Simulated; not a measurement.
Runs of the program on CuO. Symmetry: Cccm, No. 66, orthorhombic system. Conventional cell: a = 3.982 Å, b = 4.307 Å, c = 5.156 Å, α = 90.00°, β = 90.00°, γ = 90.00°. Cu (site symmetry 2/m) is surrounded by 4 O at 1.95 Å. Around O (site symmetry 222) lie 4 Cu at 1.95 Å. Measurements of this composition are mostly on another form, of space group No. 15.

```tsv
task	level	U	cell	cutoff (eV)	points for each segment of the path	hubbard projectors	double counting	gap on the mesh (eV)	pressure (GPa)	relaxed volume (Å³/atom)
relaxation of cell and atoms	PBEsol+D3(BJ)	-	relaxed	420	-	-	-	none	0.0	10.43
relaxation of cell and atoms	RPBE	-	relaxed	420	-	-	-	none	0.0	(a)
band structure	LDA+U	Cu d U = 4.5 eV	as given	420	14	ortho-atomic (the default)	fll (the default)	none	-9.8	-
relaxation of cell and atoms	r2SCAN+U	Cu d U = 5.3 eV	relaxed	500	-	ortho-atomic (the default)	fll (the default)	none	0.0	10.90
```

Alike in all rows: potentials or basis built-in PAW; no spin polarisation; k mesh 9 × 9 × 5; smearing fermi-dirac 0.05 eV.

Problem. Fill in the values left out.

Solution. (a) 11.61.

Caveats: the run has no spin polarisation; the PAW data sets come from PBE, with cores solved anew for the run's functional, which leaves a small shift of forces and pressure; the plane-wave basis is chosen anew once the cell has moved, so the energies of steps on either side of that aren't comparable (some runs); semilocal functionals often make such compounds metallic where correlation or magnetic order opens a gap, which also shifts bond lengths (some runs); U without spin polarisation on a metal has little footing (some runs); pairwise dispersion overbinds metals, which lowers pressure and volume (some runs).

A gap of «none» marks a metal or a gap under the smearing width.

Runs at the PBE level aren't shown here.

Wall-clock times with 4 atoms in the input: LDA+U band structure, 8.9 s; PBEsol+D3(BJ) cell relaxation, 30 s; RPBE cell relaxation, 30 s; r2SCAN+U cell relaxation, 59 s. They ran on 2 threads of Arm Neoverse V1. Launch command: `dft run input.yaml --threads 2 --pin off --max-ram 5632MiB --backend cpu --events-out ev --progress --plain --runs-dir out`. The times give a sense of scale, and aren't a controlled comparison. The hosts were shared, and the program was a development build.
